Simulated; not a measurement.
Write the native input for the program that does the following.

```yaml
Task: relaxation of cell and atoms
Functional: PBE
Potentials_or_basis: built-in PAW
Cutoff: "420 eV (not typed: the program's choice for these potentials)"
k_mesh: 9 × 9 × 9
Occupations: fermi-dirac, width 0.05 eV
Spin: collinear spin, ferromagnetic start
Starting_moments: "[0.0, 0.0, 0.0, 2.0, 2.0] μB"
```

BaCo2As2:

```
Ba As Co
1.0
    -2.00097    2.00097    6.19561
     2.00097   -2.00097    6.19561
     2.00097    2.00097   -6.19561
Ba As Co
1 2 2
Direct
  0.00000 0.00000 0.00000
  0.34292 0.34292 0.00000
  0.65708 0.65708 0.00000
  0.25000 0.75000 0.50000
  0.75000 0.25000 0.50000
```

The cell is a database's computed one.

These files were run (other wordings do the same):

input.yaml

```yaml
crystal:
  lattice:
    - [-2.0009678431, 2.0009678431, 6.1956056272]
    - [2.0009678431, -2.0009678431, 6.1956056272]
    - [2.0009678431, 2.0009678431, -6.1956056272]
  atoms:
    - { symbol: Ba, position: [0.0, 0.0, 0.0] }
    - { symbol: As, position: [0.34291812, 0.34291812, 0.0] }
    - { symbol: As, position: [0.65708188, 0.65708188, 0.0] }
    - { symbol: Co, position: [0.25, 0.75, 0.5], spin: 2.0 }
    - { symbol: Co, position: [0.75, 0.25, 0.5], spin: 2.0 }
hamiltonian:
  xc: pbe
  pseudopotentials: { kind: paw }
magnetization:
  spin_polarized: true
kpoints:
  mp_grid: { grid: [9, 9, 9] }
scf:
  occupations: { method: fermi_dirac, width: 0.05 }
output:
  forces: true
  stress: true
relax:
  f_tol: 0.01
  max_steps: 40
  cell: { stress_tol: 0.05 }
```

Potentials or basis: built-in PAW.

Run with:

```bash
$ dft run input.yaml --threads 2 --pin off --max-ram 5632MiB --backend cpu --events-out ev --progress --plain --runs-dir out
```

Results of the run:

```
Relaxed volume                         : 19.83 Å³/atom
Relaxed cell                           : a = 6.897 Å, b = 6.897 Å, c = 6.897 Å, α = 146.58°, β = 146.58°, γ = 47.99°
Space group after relaxing (to 0.05 Å) : I4/mmm (No. 139)
Energy gained by relaxing              : 6.1 meV/atom
Ionic steps                            : 6
Pressure after relaxing                : 0.0 GPa
Net moment                             : 0.99 μB per cell
Absolute moment                        : 1.10 μB per cell
Site moments                           : Ba +0.02; As -0.00; Co +0.48 μB
```

Caveat: the plane-wave basis is chosen anew once the cell has moved, so the energies of steps on either side of that aren't comparable.

Run time: 44 s on 2 threads of AMD EPYC 9R45 96-Core Processor (Zen 5) (shared host), peak memory 0.8 GiB.
